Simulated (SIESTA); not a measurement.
SnS:

```
Sn S
1.0
    11.20000    0.00000    0.00000
     0.00000    3.98700    0.00000
     0.00000    0.00000    4.33400
Sn S
4 4
Cartesian
  9.8627 2.9903 3.8148
  6.9373 0.9968 1.6478
  4.2627 2.9903 2.6862
  1.3373 0.9968 0.5192
  1.6710 2.9903 2.2567
  3.9290 0.9968 0.0897
  7.2710 2.9903 4.2443
  9.5290 0.9968 2.0773
```

Base run:

* Program: SIESTA 5.4.2
* Functional: PBE
* Potentials or basis: PseudoDojo 0.4 standard (PBE files)
* Basis: DZ (energy shift 0.002 Ry)
* Grid cutoff: 500 Ry
* Energy shift: 0.002 Ry
* k mesh: 3 × 7 × 6
* Occupations: fermi-dirac, width 0.05 eV
* Spin: no spin polarisation

Its results: band gap on the k mesh 1.08 eV, indirect (least direct gap 1.13 eV); pressure 6.9 GPa; largest force 1.099 eV/Å.

Question: The run is repeated on the same cell with these changes: basis from DZ (energy shift 0.002 Ry) to TZP (energy shift 0.002 Ry). What comes out?

Answer: Band gap on the k mesh 0.96 eV, indirect (least direct gap 1.01 eV); pressure 3.7 GPa; largest force 0.319 eV/Å.

Caveats: semicore shells carry a single zeta, which can move pressures by several GPa and volumes by a few percent; spin-orbit coupling is left out, which moves the levels of the heavy elements; the mesh misses the band edges, which the band path finds closer together; the basis of atomic orbitals isn't converged, which shifts pressures, moduli and gaps; the basis has no polarisation orbitals (some runs); forces of over 1 eV/Å show positions far from the minimum, so gaps and moduli don't describe the material at rest (some runs).

Of two timed runs behind this (PBE band structure; inputs of 8 atoms), the shorter took 44 s of wall time and the longer 2.7 min, on one thread of Intel Xeon Platinum 8488C (Sapphire Rapids). Launch command of the longer: `siesta < SnS.fdf > SnS.out 2>&1`. The hosts were shared, so the times are rough.
